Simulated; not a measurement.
## TiNb: equation of state with PBEsol

TiNb:

```
Nb Ti
1.0
     1.64100   -2.31805    0.00000
     1.64100    2.31805    0.00000
     0.00000    0.00000    4.64595
Nb Ti
1 1
Direct
  0.00000 0.00000 0.00000
  0.50000 0.50000 0.50000
```

The cell comes from a database or a generator and needn't be the stable form of this composition.

* Program: an electronic-structure code
* Task: equation of state
* Functional: PBEsol
* Potentials or basis: built-in PAW
* Cutoff: 420 eV
* Density cutoff: 1680 eV
* k mesh: 10 × 10 × 6
* Occupations: fermi-dirac, width 0.05 eV
* Spin: no spin polarisation

```json
{
 "Equilibrium volume": "16.92 Å³/atom",
 "Bulk modulus at fixed shape and positions": "145 GPa",
 "Pressure derivative of the bulk modulus": "3.5"
}
```

Energy against volume, from the lowest point:
```tsv
volume (Å³/atom)	energy (meV/atom)
16.612	2.63
16.966	0.00
17.319	4.00
17.673	14.03
18.026	29.58
18.380	50.14
18.733	75.26
```

All runs of the series together: 19 s on 2 threads of Intel(R) Xeon(R) Platinum 8488C (Sapphire Rapids) (shared host).

Caveat: the cell was scaled at fixed shape and fractional positions, which overstates the stiffness of a crystal with free parameters, most of all of layers and chains.
